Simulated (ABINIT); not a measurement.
# Ti2Sn (P1) in ABINIT: single point with PBE

Aim: the single point of Ti2Sn with PBE.

Program: ABINIT 10.8.3 (patched build). These are calculated values, not measurements. Logs are shortened: lines on timing, memory, paths and dates and some standing lists are left out, and cuts for length are marked. The log counts tension as positive stress, the text compression.

### 1 The cell of the first run

The typed cell holds 6 atoms: a = 4.653 Å, b = 4.653 Å, c = 5.700 Å, α = 90.00°, β = 90.00°, γ = 120.00°.

### 2 Single point, PBE (atoms moved at random, drawn with an rms of 0.05 Å)

run.abi

```
# Pseudopotentials
pp_dirpath "./"
pseudos "Sn.GGA_PBE-JTH.xml, Ti.GGA_PBE-JTH.xml"

# Structure
acell 3*1.0 Angstrom
rprim
     4.6530000000     0.0000000000     0.0000000000
    -2.3265000000     4.0296162038     0.0000000000
     0.0000000000     0.0000000000     5.7000000000
ntypat 2
znucl 50 22
natom 6
typat 1 1 2 2 2 2
xred
     0.6803630000     0.3415090000     0.7461680000
     0.3245840000     0.6545310000     0.2485210000
    -0.0014720000    -0.0064980000     0.5005650000
    -0.0014940000    -0.0106360000     0.0002440000
     0.6668340000     0.3286950000     0.2542350000
     0.3383780000     0.6707810000     0.7516050000
chkprim 0
chksymtnons 0
tolsym 1.0e-6

# Plane-wave basis
ecut 22.0
pawecutdg 44.0
pawxcdev 0

# k points
kptopt 1
ngkpt 7 7 5
nshiftk 1
shiftk 0.0 0.0 0.0

# Exchange and correlation
ixc 11

# Bands and occupations
nband 46
occopt 3
tsmear 0.00183747

# SCF cycle
nstep 100
tolvrs 1.0e-9

# Output
iomode 3
prtwf 0
prtden 0
prteig 0
prtebands 0
```

Potentials or basis: JTH PAW PBE v2.0.

On the command line:

```bash
mpirun --bind-to none -np 4 abinit run.abi > log 2>&1
```

run.abo:

```text
.Version 10.8.3 of ABINIT
 Symmetries : space group P1 (#  1); Bravais aP (primitive triclinic)
================================================================================
 Values of the parameters that define the memory need of the present run
     intxc =       0    ionmov =       0      iscf =      17    lmnmax =      18
     lnmax =       6     mgfft =      48  mpssoang =       3    mqgrid =    3217
     natom =       6  nloc_mem =       2    nspden =       1   nspinor =       1
    nsppol =       1      nsym =       1    n1xccc =       1    ntypat =       2
    occopt =       3   xclevel =       2
       mpw =        3569          nfft =       76800          nkpt =         123
Pmy_natom=         2
 PAW method is used; the additional fine FFT grid is defined by:
   mgfftf=        72    nfftf =    209952
================================================================================
================================================================================

--------------------------------------------------------------------------------
------------- Echo of variables that govern the present computation ------------
--------------------------------------------------------------------------------
 -outvars: echo values of preprocessed input variables --------
            acell      1.8897261259E+00  1.8897261259E+00  1.8897261259E+00 Bohr
              amu      1.18710000E+02  4.78800000E+01
          chkprim           0
      chksymtnons           0
             ecut      2.20000000E+01 Hartree
                       outvar_i_n : Printing only first  50 k-points.
              ixc          11
                       outvar_i_n : Printing only first  50 k-points.
         kptrlatt        7    0    0      0    7    0      0    0    5
          kptrlen      5.38571946E+01
            natom           6
            nband          46
            ngfft          40      40      48
          ngfftdg          54      54      72
             nkpt         123
            nstep         100
             nsym           1
           ntypat           2
                       prtocc : prtvol=0, do not print more k-points.
           occopt           3
        pawecutdg      4.40000000E+01 Hartree
         pawxcdev           0
           prtden           0
        prtebands           0
           prteig           0
            prtwf           0
            rprim      4.6530000000E+00  0.0000000000E+00  0.0000000000E+00
                      -2.3265000000E+00  4.0296162038E+00  0.0000000000E+00
                       0.0000000000E+00  0.0000000000E+00  5.7000000000E+00
          spgroup           1
           tolsym      1.00000000E-06
           tolvrs      1.00000000E-09
           tsmear      1.83747000E-03 Hartree
            typat      1  1  2  2  2  2
           useylm           1
                       outvars : Printing only first  50 k-points.
           xangst      2.3712083505E+00  1.3761502001E+00  4.2531576000E+00
                      -1.2477019500E-02  2.6375087235E+00  1.4165697000E+00
                       8.2683810000E-03 -2.6184446092E-02  2.8532205000E+00
                       1.7793072000E-02 -4.2858997944E-02  1.3908000000E-03
                       2.3380696845E+00  1.3245146981E+00  1.4491395000E+00
                       1.3900837500E-02  2.7029899868E+00  4.2841485000E+00
            xcart      4.4809343699E+00  2.6005469864E+00  8.0373030343E+00
                      -2.3578149723E-02  4.9841691421E+00  2.6769287713E+00
                       1.5624975595E-02 -4.9481431873E-02  5.3918053218E+00
                       3.3624033019E-02 -8.0991768144E-02  2.6282310959E-03
                       4.4183113670E+00  2.5029700292E+00  2.7384767732E+00
                       2.6268775796E-02  5.1079107961E+00  8.0958673477E+00
             xred      6.8036300000E-01  3.4150900000E-01  7.4616800000E-01
                       3.2458400000E-01  6.5453100000E-01  2.4852100000E-01
                      -1.4720000000E-03 -6.4980000000E-03  5.0056500000E-01
                      -1.4940000000E-03 -1.0636000000E-02  2.4400000000E-04
                       6.6683400000E-01  3.2869500000E-01  2.5423500000E-01
                       3.3837800000E-01  6.7078100000E-01  7.5160500000E-01
            znucl       50.00000   22.00000

================================================================================

 chkinp: Checking input parameters for consistency.

================================================================================
== DATASET  1 ==================================================================

--- !DatasetInfo
iteration_state: {dtset: 1, }
[... 143 lines left out ...]
    2      -0.057325645168     -0.020942216611     -0.020306915983
    3      -0.006834690621     -0.006806983365     -0.000832010060
    4       0.005344831786     -0.028787133813     -0.008858447282
    5       0.036741430955      0.014792374883      0.065635883949
    6      -0.044856115742      0.010350082907      0.032984055086

 cartesian coordinates (angstrom) at end:
    1      2.37120835050000     1.37615020014353     4.25315760000000
    2     -0.01247701950000     2.63750872348942     1.41656970000000
    3      0.00826838100000    -0.02618444609229     2.85322050000000
    4      0.01779307200000    -0.04285899794362     0.00139080000000
    5      2.33806968450000     1.32451469810804     1.44913950000000
    6      0.01390083750000     2.70298998680117     4.28414850000000

 cartesian forces (hartree/bohr) at end:
    1     -0.00757639286566    -0.00853567522516     0.00673668155398
    2      0.00651245004992     0.00651788561859     0.00181207715146
    3      0.00077020580214     0.00134633242647     0.00000406374944
    4     -0.00061494908565     0.00343308993129     0.00074922298799
    5     -0.00418562709315    -0.00435138969326    -0.00616668971415
    6      0.00509431319240     0.00158975694208    -0.00313535572872
 frms,max,avg= 4.6651438E-03 8.5356752E-03   7.091E-06 -3.653E-06  7.318E-05 h/b

 cartesian forces (eV/Angstrom) at end:
    1     -0.38959378542942    -0.43892206768207     0.34641409367008
    2      0.33488364613026     0.33516315430954     0.09318075361779
    3      0.03960557475537     0.06923119692630     0.00020896639795
    4     -0.03162195339819     0.17653658221889     0.03852659506962
    5     -0.21523359896077    -0.22375745457447    -0.31710393480156
    6      0.26196011690275     0.08174858880181    -0.16122647395387
 frms,max,avg= 2.3989134E-01 4.3892207E-01   3.646E-04 -1.879E-04  3.763E-03 e/A
 length scales=  1.889726125908  1.889726125908  1.889726125908 bohr
              =  1.000000000000  1.000000000000  1.000000000000 angstroms
 Fermi (or HOMO) energy (hartree) =   0.32344   Average Vxc (hartree)=  -0.41851
 Eigenvalues (hartree) for nkpt= 123  k points:
 kpt#   1, nband= 46, wtk=  0.00408, kpt=  0.0000  0.0000  0.0000 (reduced coord)
  -1.76671   -1.76625   -1.76130   -1.75961   -0.90094   -0.90004   -0.89683   -0.89623
  -0.89495   -0.89398   -0.89333   -0.88921   -0.88903   -0.88766   -0.88739   -0.87916
  -0.45498   -0.45493   -0.45357   -0.45318   -0.45234   -0.45229   -0.45212   -0.45210
  -0.45167   -0.45156   -0.04682    0.05900    0.16368    0.20357    0.20386    0.25139
   0.25660    0.27245    0.27849    0.27919    0.29089    0.29210    0.35491    0.35760
   0.37018    0.37721    0.39833    0.39860    0.39980    0.40070
      occupation numbers for kpt#   1
   2.00000    2.00000    2.00000    2.00000    2.00000    2.00000    2.00000    2.00000
   2.00000    2.00000    2.00000    2.00000    2.00000    2.00000    2.00000    2.00000
   2.00000    2.00000    2.00000    2.00000    2.00000    2.00000    2.00000    2.00000
   2.00000    2.00000    2.00000    2.00000    2.00000    2.00000    2.00000    2.00000
   2.00000    2.00000    2.00000    2.00000    2.00000    2.00000    0.00000    0.00000
   0.00000    0.00000    0.00000    0.00000    0.00000    0.00000
 prteigrs : prtvol=0 or 1, do not print more k-points.

--- !EnergyTerms
iteration_state     : {dtset: 1, }
comment             : Components of total free energy in Hartree
kinetic             :  5.48051925428108E+01
hartree             :  8.75961600863328E+01
xc                  : -2.68497392385465E+01
Ewald energy        : -2.81890667487051E+02
psp_core            :  1.61674242772261E+01
local_psp           : -2.54543251699682E+02
PAW spherical_terms :  3.06188195278798E+01
internal            : -3.74096061991030E+02
'-kT*entropy'       : -8.37189423433744E-04
total_energy        : -3.74096899180454E+02
total_energy_eV     : -1.01796952170231E+04
...

--- !EnergyTermsDC
iteration_state     : {dtset: 1, }
comment             : '"Double-counting" decomposition of free energy'
band_energy         : -3.95251600293357E+01
Ewald energy        : -2.81890667487051E+02
psp_core            :  1.61674242772261E+01
xc_dc               : -9.06499907582533E+01
PAW spherical_terms :  2.18023325042419E+01
internal            : -3.74096061493172E+02
'-kT*entropy'       : -8.37189423433744E-04
total_energy_dc     : -3.74096898682596E+02
total_energy_dc_eV  : -1.01796952034757E+04
...

--- !EnergyTermsWithPAWCore
iteration_state     : {dtset: 1, }
comment             : 'Components of total free energy, including PAW core contributions'
Total energy        : -1.57699865850650E+04
Total energy DC     : -1.57699865845671E+04
Total energy (eV)   : -4.29123196060142E+05
Total energy DC (eV): -4.29123196046594E+05
...

 Cartesian components of stress tensor (hartree/bohr^3)
  sigma(1 1)= -2.54581114E-04  sigma(3 2)= -1.37708390E-07
  sigma(2 2)= -2.25918451E-04  sigma(3 1)= -2.19364186E-07
  sigma(3 3)=  6.39244572E-06  sigma(2 1)= -2.42622200E-05

-Cartesian components of stress tensor (GPa)         [Pressure=  4.6496E+00 GPa]
- sigma(1 1)= -7.49003497E+00  sigma(3 2)= -4.05152070E-03
- sigma(2 2)= -6.64675031E+00  sigma(3 1)= -6.45391716E-03
- sigma(3 3)=  1.88072246E-01  sigma(2 1)= -7.13819157E-01

== END DATASET(S) ==============================================================
================================================================================

 -outvars: echo values of variables after computation  --------
            acell      1.8897261259E+00  1.8897261259E+00  1.8897261259E+00 Bohr
           etotal     -3.7409689868E+02
            fcart     -7.5763928657E-03 -8.5356752252E-03  6.7366815540E-03
                       6.5124500499E-03  6.5178856186E-03  1.8120771515E-03
                       7.7020580214E-04  1.3463324265E-03  4.0637494380E-06
                      -6.1494908565E-04  3.4330899313E-03  7.4922298799E-04
                      -4.1856270932E-03 -4.3513896933E-03 -6.1666897141E-03
                       5.0943131924E-03  1.5897569421E-03 -3.1353557287E-03
            rprim      4.6530000000E+00  0.0000000000E+00  0.0000000000E+00
                      -2.3265000000E+00  4.0296162038E+00  0.0000000000E+00
                       0.0000000000E+00  0.0000000000E+00  5.7000000000E+00
           strten     -2.5458111419E-04 -2.2591845104E-04  6.3924457200E-06
                      -1.3770838974E-07 -2.1936418556E-07 -2.4262219987E-05
           xangst      2.3712083505E+00  1.3761502001E+00  4.2531576000E+00
                      -1.2477019500E-02  2.6375087235E+00  1.4165697000E+00
                       8.2683810000E-03 -2.6184446092E-02  2.8532205000E+00
                       1.7793072000E-02 -4.2858997944E-02  1.3908000000E-03
                       2.3380696845E+00  1.3245146981E+00  1.4491395000E+00
                       1.3900837500E-02  2.7029899868E+00  4.2841485000E+00
             xred      6.8036300000E-01  3.4150900000E-01  7.4616800000E-01
                       3.2458400000E-01  6.5453100000E-01  2.4852100000E-01
                      -1.4720000000E-03 -6.4980000000E-03  5.0056500000E-01
                      -1.4940000000E-03 -1.0636000000E-02  2.4400000000E-04
                       6.6683400000E-01  3.2869500000E-01  2.5423500000E-01
                       3.3837800000E-01  6.7078100000E-01  7.5160500000E-01
 Calculation completed.
```

Wall time 6.6 min (4 MPI ranks of Arm Neoverse V2, shared host); peak memory 0.96 GiB.

What came out:

```yaml
Free_energy: -10179.6952 eV
Pressure: 4.6 GPa
Largest_force: 0.681 eV/Å
Valence_electrons_inside_the_program's_atomic_spheres: Sn 12.22, 12.21; Ti 10.15, 10.23
```

Forces in eV/Å, atoms in the order of the input:
```
Sn  -0.390 -0.439  0.346
Sn   0.335  0.335  0.093
Ti   0.040  0.069  0.000
Ti  -0.032  0.177  0.039
Ti  -0.215 -0.224 -0.317
Ti   0.262  0.082 -0.161
```
